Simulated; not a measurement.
An input (plane waves, PAW) for NiSi₂ that has something wrong with it:

```yaml
crystal:
  lattice:
    - [0.0, 2.7216542978, 2.7216542978]
    - [2.7216542978, 0.0, 2.7216542978]
    - [2.7216542978, 2.7216542978, 0.0]
  atoms:
    - { symbol: Si, position: [0.25, 0.25, 0.25] }
    - { symbol: Si, position: [0.75, 0.75, 0.75] }
    - { symbol: Ni, position: [0.0, 0.0, 0.0], spin: 0.8 }
basis:
  ecutwfc: 420
  ecutrho_ratio: 4
kpoints:
  mp_grid: { grid: [1, 1, 1] }
hamiltonian:
  xc: pbe
scf:
  occupations: { method: gaussian, width: 0.05 }
  max_iter: 100
output:
  forces: true
  stress: true
magnetization:
  spin_polarized: true
```

Launched as:
```sh
dft run input.yaml --threads 4 --pin off --max-ram 7168MiB --backend cpu --events-out ev --progress --plain --runs-dir out
```

Question: What is wrong with it?

Answer: One k-point for a small cell. Against the sound input: kpoints.mp_grid.grid: [12, 12, 12] → [1, 1, 1] (the cap on iterations is only a precaution).

What the program printed:

SCF trace (energy estimate counted from the last row):
```tsv
iteration	ΔE (eV)	density residual (eV)	M (μB)
1	1.807	4.02e0	3.934
2	3.480	3.90e0	4.000
3	2.248	3.41e-1	4.000
4	1.708	2.35e-1	4.000
5	0.849	1.16e0	4.000
6	-1.388	1.08e1	4.000
7	0.574	5.61e-1	4.000
8	0.454	1.98e-1	4.000
9	0.518	6.12e-2	4.000
10	0.357	4.36e-1	4.000
11	0.061	2.14e-2	4.000
…	…	…	…
25	0.000	6.81e-9	4.000
26	0.000	1.01e-7	4.000
27	0.000	7.79e-11	4.000
28	0.000	1.03e-11	4.000
```

```
SCF 1 converged in 28 iterations: F = -7090.108756 eV  dr2 = 1.03e-11
SCF converged after 28 iterations
Magnetization: 4.0000 μB (15.0000 up, 11.0000 down)
Absolute magnetization: 4.0006 μB (∫|ρ↑−ρ↓|, with the PAW one-centre terms)
Per-site moments (μB) at R_I (Å): [(0.53508, 0.97227), (0.53508, 0.97227), (1.32915, 0.97227)]
Free energy (F): -7090.108756 eV
E sigma→0 (E₀):  -7090.089473 eV
Entropy (-TS):   -0.038566 eV (-12.855 meV/atom)
Fermi energy:    14.714983 eV
--- Forces (eV/Å), atoms counted from 1 ---
  atom   1  Si     0.00000000     0.00000000     0.00000000
  atom   2  Si     0.00000000     0.00000000     0.00000000
  atom   3  Ni     0.00000000     0.00000000     0.00000000
--- Stress (GPa, compression-positive) ---
      119.174499       0.000000       0.000000
        0.000000     119.174499       0.000000
        0.000000       0.000000     119.174499
  P = ⅓ Tr σ = 119.1745 GPa (1191.745 kbar)
```

The run converged all the same; its pressure of 119 GPa shows the fault against the sound run's. Its energy lies 7437 meV/atom from the sound one. It ran for 0.6 s on 4 threads of Arm Neoverse V2, on a shared host, peak memory 0.27 GiB. The run before the change (PBE, 420 eV, 12×12×12 mesh) gave:

| run | P (GPa) | gap on the mesh (eV) | cell moment (μB) | largest force component (eV/Å) |
| --- | --- | --- | --- | --- |
| sound | 0.0 | metal | 0.00 | 0.000 |
| spoiled | 119.2 | 0 (bands touch) | 4.00 | 0.000 |

The two runs also differ in their start: the sound one had the moments 0.00, 0.00, 0.05 μB typed, and went on from the state of an earlier run.

The chain of runs began from a cell as deposited in COD, expanded in volume. Of that entry: the entry's cell lengths or inner coordinates differ somewhat from later room-temperature determinations.
